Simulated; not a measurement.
# V2O5: an SCF session

Wanted: energy, forces and, where spin is on, moments of V2O5 in this cell. V2O5 is taken in its deposited structure (space group Pmmn), 14 atoms in the cell. Source: COD entry 9012221.

Computed with an electronic-structure code (DFT PBE+U, PAW, plane waves, scalar-relativistic; U − J = 6.1 eV on V d, unless a step's input says otherwise).

3 further runs of the same task are left out: 3 that didn't finish.

### Step 1. The starting structure

Symmetry: Pmmn, No. 59, orthorhombic system. The conventional cell has a = 3.571 Å, b = 11.544 Å, c = 4.383 Å, α = 90.00°, β = 90.00°, γ = 90.00°. Around V (site symmetry m) lie 5 O at 1.58 to 2.03 Å. Around O (site symmetry m) lie 3 V at 1.88 to 2.03 Å. O (site symmetry m) has 1 V at 1.58 Å as nearest neighbours. Around O (site symmetry mm2) lie 2 V at 1.78 Å.

Coordinates:

```
CELL_PARAMETERS angstrom
3.57100 0.00000 0.00000
0.00000 11.54400 0.00000
0.00000 0.00000 4.38300
ATOMIC_POSITIONS crystal
V 0.00000 0.35123 0.89140
V 0.00000 0.64877 0.89140
V 0.50000 0.85123 0.10860
V 0.50000 0.14877 0.10860
O 0.00000 0.18090 0.00280
O 0.00000 0.81910 0.00280
O 0.50000 0.68090 0.99720
O 0.50000 0.31910 0.99720
O 0.00000 0.35450 0.53030
O 0.00000 0.64550 0.53030
O 0.50000 0.85450 0.46970
O 0.50000 0.14550 0.46970
O 0.00000 0.50000 0.99920
O 0.50000 0.00000 0.00080
```

Atoms are counted from 1 in the order of input.yaml (O14 and so on).

The search for lower states is off throughout, and inputs that name a mixer don't switch to direct minimisation unless they say so. Spin is collinear, with starting moments V1 2.00, V2 2.00, V3 2.00, V4 2.00 μB. β is the mixing step of the charge; the magnetisation has a step of its own, which the program sets unless it is named.

### Step 2. The run, with iteration limit 12

File input.yaml:

```yaml
crystal:
  lattice:
    - [3.571, 0.0, 0.0]
    - [0.0, 11.544, 0.0]
    - [0.0, 0.0, 4.383]
  atoms:
    - { symbol: V, position: [0.0, 0.35123, 0.8914], spin: 2.0 }
    - { symbol: V, position: [0.0, 0.64877, 0.8914], spin: 2.0 }
    - { symbol: V, position: [0.5, 0.85123, 0.1086], spin: 2.0 }
    - { symbol: V, position: [0.5, 0.14877, 0.1086], spin: 2.0 }
    - { symbol: O, position: [0.0, 0.1809, 0.0028] }
    - { symbol: O, position: [0.0, 0.8191, 0.0028] }
    - { symbol: O, position: [0.5, 0.6809, 0.9972] }
    - { symbol: O, position: [0.5, 0.3191, 0.9972] }
    - { symbol: O, position: [0.0, 0.3545, 0.5303] }
    - { symbol: O, position: [0.0, 0.6455, 0.5303] }
    - { symbol: O, position: [0.5, 0.8545, 0.4697] }
    - { symbol: O, position: [0.5, 0.1455, 0.4697] }
    - { symbol: O, position: [0.0, 0.5, 0.9992] }
    - { symbol: O, position: [0.5, 0.0, 0.0008] }
magnetization:
  spin_polarized: true
hamiltonian:
  xc: pbe
  pseudopotentials: { kind: paw }
  hubbard: { sites: [{ species: V, l: d, u_eff: 6.1 }] }
basis:
  ecutwfc: 420
kpoints:
  mp_grid: { grid: [6, 2, 5] }
scf:
  occupations: { method: fermi_dirac, width: 0.05 }
  lower_state_search: "off"
  max_iter: 12
output:
  forces: true
  stress: true
```

On the command line:

```sh
> dft run input.yaml --threads 2 --pin off --max-ram 5120MiB --backend cpu --events-out ev --progress --plain --runs-dir out
```

What it wrote:

```text
V: projections on atomic orbitals take those of the free atom [Ne] 3s2 3p6 3d3 4s2, of charge +0.00 (hamiltonian.pseudopotentials.projection_atoms); the dataset's partial waves leave at most 5.8e-7 of an orbital's norm unspanned inside its sphere
O: projections on atomic orbitals take those of the free atom [He] 2s2 2p4, of charge +0.00 (hamiltonian.pseudopotentials.projection_atoms); the dataset's partial waves leave at most 1.9e-8 of an orbital's norm unspanned inside its sphere
Engine: dft, x86_64-unknown-linux-gnu
Pseudopotentials: kind: paw
Pseudopotential: V, paw, valence charge 13, recommended cutoff 420 eV (normal), V.paw
Pseudopotential: O, paw, valence charge 6, recommended cutoff 420 eV (normal), O.paw
Functional definition: PBE
  parameter kappa = 0.804
  parameter beta = 0.06672455060314922
  exchange = pbe_x(kappa = kappa, mu = beta*pi^2/3)
  correlation = pbe_c(beta = beta)
Crystal: 14 atoms, lattice volume = 180.683 Å³
Basis set: ecut = 420 eV, 3503 PW (Γ), exchange–correlation on 48×160×60 points (8 copies of the dense FFT grid, shifted against one another)
Bands: 74, of which v1, the nominal top of the filled ones, is band 56 counted from 1 (55 counted from 0)
Symmetry: 8 space group operations
Space group: Pmmn (ITA 59), of the structure as read, at distance tolerance 5.7e-5 Å
Magnetic group: BNS 59.405 (UNI 503), of the structure as read, at distance tolerance 5.7e-5 Å
k-points: 24 of 60
Non-local potential: V, projectors of the file, l = 0: 3, l = 1: 2, l = 2: 3, l = 3: 1
Non-local potential: O, projectors of the file, l = 0: 2, l = 1: 2, l = 2: 1
PAW form: soft (Blöchl's): semilocal exchange-correlation on the pseudo side does not see the compensation charge
PAW one-centre angular grid: V, 590 points (default); XC on 64 Gauss nodes
PAW one-centre angular grid: O, 110 points (default); XC on 64 Gauss nodes
Initial density: superposition of atomic densities (chi_scale 0.1, normalization cell, long waves kept (reshape's long-wave potential 0.06 eV rms))
Starting moments: Σ|m| = 8 μB on 4 of 14 sites
Initial wavefunctions: pseudopotential atomic-orbital guess
Functional: x = pbe(κ = 0.804, μ = 0.2195149727645171), c = pbe(β = 0.06672455060314922)
SCF iter   1: F=—  HF=-17303.850262 eV  |F-HF|=—  |Δ(HF+E_count)|=         —  Δρ=8.20e-2 (↑6.08e-2 ↓8.20e-2)  dr2=1.46e1  dr2_m=5.90e0  M=0.025 μB ∫|m|=8.143 μB  β_m=0.30  ethr=3.10e-3  ⟨swp⟩=5.9  Hψ=12458  notcnv=0  defer=2
preconditioner: auto → Resta (q_TF=auto, 2.519 Å⁻¹)  ε∞=6.6  [insulator: Δε(μ)=0.214 eV  Ē_g=10.416 eV  σ=0.050 eV  W_gap=0.74  n_scr=56 (ndim 8)  ℏωp=24.7 eV  f_vac=0.082  D(μ)=0.48/eV (n_scr^D=2)  ε∞_Penn≈6.6]
spin=Collinear: Resta preconditioning applied to the charge; magnetization (m = ρ↑ − ρ↓) channel mixes plain (no charge-response kernel on spin).
SCF iter   2: F=—  HF=-17303.449811 eV  |F-HF|=—  |Δ(HF+E_count)|=   4.00e-1  Δρ=5.61e-2 (↑4.71e-2 ↓5.61e-2)  dr2=4.52e0  dr2_m=3.45e0  M=0.000 μB ∫|m|=6.948 μB  β_m=0.30  ethr=3.10e-3  ⟨swp⟩=2.0  Hψ=5901  notcnv=0  defer=514
SCF iter   3: F=—  HF=-17303.619314 eV  |F-HF|=—  |Δ(HF+E_count)|=   1.70e-1  Δρ=3.98e-2 (↑3.14e-2 ↓3.98e-2)  dr2=1.95e0  dr2_m=1.76e0  M=0.000 μB ∫|m|=6.763 μB  β_m=0.30  ethr=3.10e-3  ⟨swp⟩=2.2  Hψ=5051  notcnv=0  defer=514
SCF iter   4: F=—  HF=-17303.860657 eV  |F-HF|=—  |Δ(HF+E_count)|=   2.41e-1  Δρ=2.96e-2 (↑2.96e-2 ↓2.60e-2)  dr2=3.93e-1  dr2_m=1.17e0  M=0.000 μB ∫|m|=5.961 μB  β_m=0.30  ethr=1.74e-3  ⟨swp⟩=2.5  Hψ=5014  notcnv=0  defer=514
SCF iter   5: F=—  HF=-17304.205550 eV  |F-HF|=—  |Δ(HF+E_count)|=   3.45e-1  Δρ=2.40e-2 (↑2.40e-2 ↓1.95e-2)  dr2=1.09e-1  dr2_m=7.53e-1  M=0.000 μB ∫|m|=5.462 μB  β_m=0.30  ethr=3.51e-4  ⟨swp⟩=2.2  Hψ=5516  notcnv=0  defer=501
SCF iter   6: F=—  HF=-17304.478224 eV  |F-HF|=—  |Δ(HF+E_count)|=   2.73e-1  Δρ=1.79e-2 (↑1.60e-2 ↓1.79e-2)  dr2=2.13e-2  dr2_m=4.72e-1  M=0.000 μB ∫|m|=5.108 μB  β_m=0.30  ethr=9.74e-5  ⟨swp⟩=2.4  Hψ=5422  notcnv=0  defer=501
SCF iter   7: F=—  HF=-17304.650959 eV  |F-HF|=—  |Δ(HF+E_count)|=   1.73e-1  Δρ=1.51e-2 (↑1.51e-2 ↓1.40e-2)  dr2=1.27e-2  dr2_m=3.50e-1  M=0.000 μB ∫|m|=4.680 μB  β_m=0.30  ethr=1.90e-5  ⟨swp⟩=2.3  Hψ=5053  notcnv=0  defer=501
SCF iter   8: F=—  HF=-17304.780041 eV  |F-HF|=—  |Δ(HF+E_count)|=   1.29e-1  Δρ=1.27e-2 (↑1.20e-2 ↓1.27e-2)  dr2=2.41e-3  dr2_m=2.51e-1  M=0.000 μB ∫|m|=4.354 μB  β_m=0.30  ethr=1.13e-5  ⟨swp⟩=2.1  Hψ=5091  notcnv=0  defer=501
SCF iter   9: F=—  HF=-17304.871899 eV  |F-HF|=—  |Δ(HF+E_count)|=   9.19e-2  Δρ=1.11e-2 (↑1.11e-2 ↓1.07e-2)  dr2=9.74e-4  dr2_m=1.97e-1  M=0.000 μB ∫|m|=4.023 μB  β_m=0.30  ethr=2.15e-6  ⟨swp⟩=2.4  Hψ=5563  notcnv=0  defer=501
Mixer restart at iter 9: flushing history
spin-set hold released at iteration 9 (site moments contracting): the magnetisation degrees of freedom join the quasi-Newton model from the next iteration; the mixer history was flushed
SCF iter  10: F=—  HF=-17304.941856 eV  |F-HF|=—  |Δ(HF+E_count)|=   7.00e-2  Δρ=1.02e-2 (↑1.02e-2 ↓9.37e-3)  dr2=2.27e-3  dr2_m=1.58e-1  M=0.000 μB ∫|m|=3.725 μB  β_m=0.31  ethr=8.70e-7  ⟨swp⟩=1.0  Hψ=9251  notcnv=0
SCF iter  11: F=—  HF=-17305.121550 eV  |F-HF|=—  |Δ(HF+E_count)|=   1.80e-1  Δρ=7.58e-3 (↑4.72e-3 ↓7.58e-3)  dr2=1.53e-2  dr2_m=6.20e-2  M=0.000 μB ∫|m|=2.696 μB  β_m=0.58  ethr=8.70e-7  ⟨swp⟩=1.0  Hψ=12187  notcnv=0
SCF iter  12: F=—  HF=-17305.236837 eV  |F-HF|=—  |Δ(HF+E_count)|=   1.15e-1  Δρ=4.69e-3 (↑4.69e-3 ↓2.26e-3)  dr2=1.66e-2  dr2_m=1.90e-2  M=0.000 μB ∫|m|=1.271 μB  β_m=0.73  ethr=8.70e-7  ⟨swp⟩=1.0  Hψ=12800  notcnv=0
Occupation matrices written to <dir>
Error: did not converge after 12 iterations: magnetization_residual = 1.90e-2 (threshold 1.00e-7), under the density mixer `msr1`, which `scf.mixing.algorithm: auto` chose by the deck's other keys (type `scf.mixing.algorithm: msr1` to keep it); raise `scf.max_iter`, which need not help a stalled SCF, or adjust the mixing (`scf.mixing`) or, under a smearing, its width (`scf.occupations.width`, in either direction: another width is another result); this SCF holds its density and magnetisation to the symmetry operations that it keeps, and cannot end on a state that breaks one of them: if the state sought breaks one, re-run with `crystal.symmetry.detect: false`, without `crystal.symmetry.time_reversal: true`, on a non-collinear deck whose state breaks time reversal, with `crystal.symmetry.time_reversal: false` beside it (there exact exchange or a DFT+U term alone can polarise the run; a magnetic state wants starting moments), where the deck allows it (that run may end on another state, and need not converge either); this run sums exchange and correlation on more points than the dense box has (`basis.xc_grid`), where a deck that converges on the dense box may not converge: try another level (where the key is left out runs that use forces, runs that use the stress, dielectric runs by a finite field, finite-displacement phonons, runs of phonons.displacement_patterns under a GGA or a meta-GGA, phonons by method: dfpt, dielectric runs by the response, runs on support functions, runs on PAW files under a meta-GGA or a hybrid on one, runs at kind: all_electron or under a hybrid on a GGA, runs under a text's formulas of a gradient, and runs on PAW files that evaluate rPW86 or Becke's exchange or LYP's correlation can take a finer level, which can go by the root key accuracy; a number is taken as typed), or, where it is served, `1`, the dense box, on which forces and the stress change with where the atoms sit on the grid; a lower level also moves a field's Born charges, by the response (dielectric, § Limitations, in the input reference) or by a finite field; under a meta-GGA, try another mixer (`scf.mixing.algorithm: anderson` or `broyden`); mind that the stability of the state on which such a run converges can go unchecked at the default of `scf.lower_state_search`; see `basis.xc_grid`, Limitations — the other mixer that `auto` picks from is left to try (`scf.mixing.algorithm: broyden`); it can need more iterations, either can converge an SCF that the other leaves open, and the two can end on different states; the input reference at `scf.mixing.algorithm` says more, and from which start to try it
```

It took 12 s on 2 threads of Intel Xeon 6975P-C (Granite Rapids), shared host; peak memory 0.91 GiB.

```csv
iteration,Harris–Foulkes energy + 17304 (eV),largest residual (eV),M (μB),∫|m| (μB)
1,0.1497,1.46e+01,0.03,8.14
2,0.5502,4.52e+00,0.00,6.95
3,0.3807,1.95e+00,0.00,6.76
4,0.1393,1.17e+00,0.00,5.96
5,-0.2055,7.53e-01,0.00,5.46
6,-0.4782,4.72e-01,0.00,5.11
7,-0.6510,3.50e-01,0.00,4.68
8,-0.7800,2.51e-01,0.00,4.35
9,-0.8719,1.97e-01,0.00,4.02
10,-0.9419,1.58e-01,0.00,3.73
11,-1.1215,6.20e-02,0.00,2.70
12,-1.2368,1.90e-02,0.00,1.27
```

### Step 3. Reading the log

The SCF did not close, and its last energies mean nothing for the material. The run is cut off after 12 iterations, too early to settle (residual 1.5e+01 eV at the start, 1.9e-02 eV at the end). The test that the message names is that of the magnetisation (residual 1.90e-2 eV).

Remedies tried next, one at a time: iteration limit raised to 200; a switch to direct minimisation allowed after 20 iterations, with a limit of 100; back to the default settings.

(Part 1 of 3 ends here.)
